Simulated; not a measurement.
**Relaxation: Rb₂IrF₆**

Run with:

```bash
dft run input.yaml --threads 2 --pin off --max-ram 2560MiB --backend cpu --events-out ev --progress --plain --runs-dir out
```

Input:

```yaml
crystal:
  lattice:
    - [2.962616, 5.131402, 0.0]
    - [-2.962616, 5.131402, 0.0]
    - [0.0, 0.0, 4.756518]
  atoms:
    - { symbol: Ir, position: [0.0, 0.0, 0.5] }
    - { symbol: Rb, position: [0.6667, 0.6666, 0.20338] }
    - { symbol: Rb, position: [0.3333, 0.3334, 0.79662] }
    - { symbol: F, position: [0.15652, 0.15648, 0.2798] }
    - { symbol: F, position: [0.687, 0.15652, 0.2798] }
    - { symbol: F, position: [0.15648, 0.687, 0.2798] }
    - { symbol: F, position: [0.313, 0.84352, 0.7202] }
    - { symbol: F, position: [0.84352, 0.84348, 0.7202] }
    - { symbol: F, position: [0.84348, 0.313, 0.7202] }
  symmetry: { tolerance: 0.0003 }
kpoints:
  mp_grid: { grid: [5, 5, 6], shift: [0, 0, 0] }
magnetization:
  spin_polarized: false
scf:
  occupations: { method: fermi_dirac }
  lower_state_search: "off"
hamiltonian:
  pseudopotentials: { kind: paw }
  xc: pbe
basis:
  ecutwfc: 420
  fft_grid_basis: typed
relax:
  max_steps: 40
  cell: { p_target: 0.0 }
  f_tol: 0.03
output:
  forces: true
  stress: true
  eigenvalues: true
  bader: true
  populations: true
  elf: true
  write_potential: true
  volumetric_format: npy
  dos:
    e_range: [-12, 8]
    de: 0.05
    projected: { site_lists: { F: [F], Ir: [Ir], Rb: [Rb] } }
checkpoint:
  read: saved_state
```

Origin of the cell: a database entry, scaled a little.

The smearing width isn't typed, so it takes its default of 0.1 eV.

The saved state is a converged single point of the same cell.

Steps («new basis» is an SCF on plane waves selected anew at the same cell):

```json
{"step": "1", "ΔF (meV/atom)": "0.0", "max force component (eV/Å)": "0.949", "P (GPa)": "7.00", "volume (Å³)": "144.62", "SCF iterations": "7", "step was": "accepted"}
{"step": "2", "ΔF (meV/atom)": "-14.2", "max force component (eV/Å)": "0.227", "P (GPa)": "-0.67", "volume (Å³)": "162.22", "SCF iterations": "8", "step was": "accepted"}
{"step": "3", "ΔF (meV/atom)": "-21.6", "max force component (eV/Å)": "0.045", "P (GPa)": "0.06", "volume (Å³)": "155.53", "SCF iterations": "8", "step was": "accepted"}
{"step": "4", "ΔF (meV/atom)": "-21.8", "max force component (eV/Å)": "0.004", "P (GPa)": "0.02", "volume (Å³)": "155.00", "SCF iterations": "7", "step was": "accepted"}
{"step": "5", "ΔF (meV/atom)": "-27.3", "max force component (eV/Å)": "0.005", "P (GPa)": "0.64", "volume (Å³)": "155.00", "SCF iterations": "9", "step was": "new basis"}
{"step": "6", "ΔF (meV/atom)": "-27.2", "max force component (eV/Å)": "0.012", "P (GPa)": "0.21", "volume (Å³)": "157.57", "SCF iterations": "7", "step was": "accepted"}
{"step": "7", "ΔF (meV/atom)": "-26.8", "max force component (eV/Å)": "0.008", "P (GPa)": "-0.01", "volume (Å³)": "158.90", "SCF iterations": "7", "step was": "accepted"}
{"step": "8", "ΔF (meV/atom)": "-28.2", "max force component (eV/Å)": "0.008", "P (GPa)": "0.05", "volume (Å³)": "158.90", "SCF iterations": "8", "step was": "new basis"}
{"step": "9", "ΔF (meV/atom)": "-28.1", "max force component (eV/Å)": "0.005", "P (GPa)": "-0.01", "volume (Å³)": "159.46", "SCF iterations": "7", "step was": "accepted"}
{"step": "10", "ΔF (meV/atom)": "-28.3", "max force component (eV/Å)": "0.005", "P (GPa)": "0.00", "volume (Å³)": "159.46", "SCF iterations": "7", "step was": "new basis"}
```

Step 1, with forces in eV/Å:

```xyz
9
Lattice="2.963 5.131 0.000 -2.963 5.131 0.000 0.000 0.000 4.757" Properties=species:S:1:pos:R:3:forces:R:3 pbc="T T T" step=1
Ir    0.000    0.000    2.378    0.000    0.000    0.000
Rb    0.000    6.842    0.967    0.000    0.000    0.032
Rb    0.000    3.421    3.789    0.000    0.000   -0.032
F     0.000    1.606    1.331    0.000    0.949   -0.620
F     1.572    4.328    1.331   -0.822   -0.474   -0.620
F    -1.572    4.328    1.331    0.822   -0.474   -0.620
F    -1.572    5.934    3.426    0.822    0.474    0.620
F     0.000    8.657    3.426    0.000   -0.949    0.620
F     1.572    5.934    3.426   -0.822    0.474    0.620
```

Step 2, with forces in eV/Å:

```xyz
9
Lattice="3.078 5.331 0.000 -3.078 5.331 0.000 0.000 0.000 4.943" Properties=species:S:1:pos:R:3:forces:R:3 pbc="T T T" step=2
Ir    0.000    0.000    2.472    0.000    0.000    0.000
Rb    0.000    7.108    1.010    0.000    0.000    0.044
Rb    0.000    3.554    3.933    0.000    0.000   -0.044
F     0.000    1.640    1.405    0.000    0.227   -0.145
F     1.657    4.511    1.405   -0.196   -0.113   -0.145
F    -1.657    4.511    1.405    0.196   -0.113   -0.145
F    -1.657    6.151    3.538    0.196    0.113    0.145
F     0.000    9.022    3.538    0.000   -0.227    0.145
F     1.657    6.151    3.538   -0.196    0.113    0.145
```

Step 3, with forces in eV/Å:

```xyz
9
Lattice="3.030 5.249 0.000 -3.030 5.249 0.000 0.000 0.000 4.889" Properties=species:S:1:pos:R:3:forces:R:3 pbc="T T T" step=3
Ir    0.000    0.000    2.445    0.000    0.000    0.000
Rb    0.000    6.998    1.022    0.000    0.000    0.008
Rb    0.000    3.499    3.867    0.000    0.000   -0.008
F     0.000    1.645    1.372    0.000    0.045   -0.025
F     1.606    4.426    1.372   -0.039   -0.022   -0.025
F    -1.606    4.426    1.372    0.039   -0.022   -0.025
F    -1.606    6.071    3.518    0.039    0.022    0.025
F     0.000    8.853    3.518    0.000   -0.045    0.025
F     1.606    6.071    3.518   -0.039    0.022    0.025
```

Step 5, with forces in eV/Å:

```xyz
9
Lattice="3.026 5.242 0.000 -3.026 5.242 0.000 0.000 0.000 4.885" Properties=species:S:1:pos:R:3:forces:R:3 pbc="T T T" step=5
Ir    0.000    0.000    2.443    0.000    0.000    0.000
Rb    0.000    6.989    1.026    0.000    0.000    0.002
Rb    0.000    3.495    3.859    0.000    0.000   -0.002
F     0.000    1.647    1.369    0.000    0.005   -0.001
F     1.601    4.419    1.369   -0.004   -0.003   -0.001
F    -1.601    4.419    1.369    0.004   -0.003   -0.001
F    -1.601    6.065    3.516    0.004    0.003    0.001
F     0.000    8.837    3.516    0.000   -0.005    0.001
F     1.601    6.065    3.516   -0.004    0.003    0.001
```

Step 6, with forces in eV/Å:

```xyz
9
Lattice="3.040 5.265 0.000 -3.040 5.265 0.000 0.000 0.000 4.922" Properties=species:S:1:pos:R:3:forces:R:3 pbc="T T T" step=6
Ir    0.000    0.000    2.461    0.000    0.000    0.000
Rb    0.000    7.021    1.028    0.000    0.000    0.012
Rb    0.000    3.510    3.893    0.000    0.000   -0.012
F     0.000    1.648    1.387    0.000    0.000   -0.002
F     1.613    4.442    1.387    0.000    0.000   -0.002
F    -1.613    4.442    1.387    0.000    0.000   -0.002
F    -1.613    6.089    3.535    0.000    0.000    0.002
F     0.000    8.883    3.535    0.000    0.000    0.002
F     1.613    6.089    3.535    0.000    0.000    0.002
```

Step 10, with forces in eV/Å:

```xyz
9
Lattice="3.047 5.278 0.000 -3.047 5.278 0.000 0.000 0.000 4.957" Properties=species:S:1:pos:R:3:forces:R:3 pbc="T T T" step=10
Ir    0.000    0.000    2.478    0.000    0.000    0.000
Rb    0.000    7.038    1.044    0.000    0.000    0.005
Rb    0.000    3.519    3.913    0.000    0.000   -0.005
F     0.000    1.647    1.402    0.000   -0.002    0.000
F     1.621    4.455    1.402    0.002    0.001    0.000
F    -1.621    4.455    1.402   -0.002    0.001    0.000
F    -1.621    6.102    3.554   -0.002   -0.001    0.000
F     0.000    8.909    3.554    0.000    0.002    0.000
F     1.621    6.102    3.554    0.002   -0.001    0.000
```

```yaml
Free_energy_lowered_by: 28.3 meV/atom
Volume_change: 10.26 %
Final_pressure: 0.00 GPa
Relaxation_steps_listed: 10
Formation_energy_elements_under_the_same_functional_gases_as_molecules_uncorrected: -2.188 eV/atom
```

Caveats: no moments, though an odd count or open d shells may carry them; no spin-orbit coupling, though heavy elements are present; the relaxation held the start's symmetry, so the end may be a saddle point.

The run took 67 s of wall time on 2 CPU thread(s) of a shared host, from a saved density.
